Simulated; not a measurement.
## What DFT gives for CrCl2

```xyz
6
Lattice="6.7268 0.0000 0.0000 0.0000 6.0521 0.0000 0.0000 0.0000 3.5356" Properties=species:S:1:pos:R:3 pbc="T T T"
Cr    0.0000    0.0000    0.0000
Cr    3.3634    3.0261    1.7678
Cl    2.4149    1.6341    0.0000
Cl    4.3118    4.4181    0.0000
Cl    5.7783    1.3920    1.7678
Cl    0.9485    4.6602    1.7678
```

Method: PBE, with U_eff = 6.77 eV on Cr d (all-electron-ortho-atomic projectors), no spin polarisation; PAW, plane waves to 420 eV, 4×4×7 Γ-centred mesh, fermi-dirac occupations (width 0.1 eV), atoms fixed.

**Charges.** Bader charges in e: Cr +1.40, Cl -0.70. In the mean Cr gives up most and Cl takes most.
**Band edges.** Within 0.7 eV of the edges, the states project mainly on Cl p (68 %) and Cr d (30 %) below the gap and on Cr d (88 %) above it.
**Stress.** The pressure is -0.4 GPa (compression positive), so with the atoms held at these fractions the cell is close to zero pressure. The principal stresses -2.0, -1.7, 2.3 GPa differ, so its shape would change too.
**Forces.** The largest is on Cl3 (and as large on other atoms): 0.08 eV/Å, components (-0.05, 0.07, 0.00). It makes 78° with the line to a nearest neighbour, Cr2 at 2.44 Å.
**Contacts.** Cr–Cl at 2.44 Å: least valence density 0.32 e/Å³ and ELF 0.06 there. Both are smooth PAW fields, read partly inside the augmentation spheres.
**Electronic structure.** The gap is 3.81 eV, indirect (the least direct gap found is 4.17 eV).

Origin: a database entry at a rescaled volume. Caveats: no spin polarisation, so a magnetic state may lie lower.

The run behind this (6 atoms in its input) took 59 s of wall time on one thread (processor not recorded). The program was a development build.
